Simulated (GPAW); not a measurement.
A run of GPAW 26.7.0 is set up as follows.

Contents of run.py:

```python
from ase import Atoms
from ase.filters import FrechetCellFilter
from ase.io import write
from ase.optimize import BFGS
from ase.units import GPa
from gpaw import GPAW, PW, setup_paths

setup_paths.insert(0, '.')

atoms = Atoms(['C', 'C'],
              cell=[[0.0, 1.78337, 1.78337],
                    [1.78337, 0.0, 1.78337],
                    [1.78337, 1.78337, 0.0]],
              scaled_positions=[[0.75, 0.75, 0.75],
                                [0.5, 0.5, 0.5]],
              pbc=True)

calc = GPAW(mode=PW(800),
            xc='PBEsol',
            kpts={'size': (13, 13, 13), 'gamma': True},
            occupations={'name': 'fermi-dirac', 'width': 0.05},
            nbands=11,
            convergence={'density': 1e-05, 'forces': 0.0001},
            maxiter=150,
            txt='gpaw.txt')
atoms.calc = calc
opt = BFGS(FrechetCellFilter(atoms, scalar_pressure=20 * GPa), trajectory='relax.traj', logfile='-')
done = opt.run(fmax=0.02, steps=60)
calc.write('gs.gpw')
write('result.traj', atoms)
print('Converged:', done)
print('Cell:', atoms.cell.cellpar().round(4))
print('Volume:', round(atoms.get_volume(), 4))
print(atoms.get_scaled_positions().round(5))
```

Potentials or basis: PAW data sets generated in the run's folder for this functional, pw.

Run with:

```bash
$ gpaw-setup -f PBEsol C
$ OMP_NUM_THREADS=1 python run.py
```

**Question.** Predict the band gap on the k mesh.

**Answer.** 4.13 eV, indirect (least direct gap 5.69 eV).

**Question.** What does it give for the relaxed cell?

**Answer.** a = 2.478 Å, b = 2.478 Å, c = 2.478 Å, α = 60.00°, β = 60.00°, γ = 60.00°.

**Question.** Estimate the space group after relaxing (to 0.05 Å).

**Answer.** Fd-3m (No. 227).

**Question.** Predict the relaxed volume.

**Answer.** 5.38 Å³/atom.

The path:
```
step  energy change (eV)  largest force (eV/Å)  pressure (GPa)  volume (Å³)
   1              0.0000                0.0000           -5.16        11.34
   2             -0.0001                0.0000            3.41        11.13
   3              0.0301                0.0000           20.73        10.75
   4              0.0281                0.0000           19.98        10.76
```

Caveat: the real-space grid changes only in steps as the cell moves; an odd mesh through Γ misses points on the zone boundary, where band edges often lie.

Cost: the PBEsol cell relaxation behind this (2 atoms in its input) took 35 s on one thread of Arm Neoverse V2. The host was shared with other jobs.
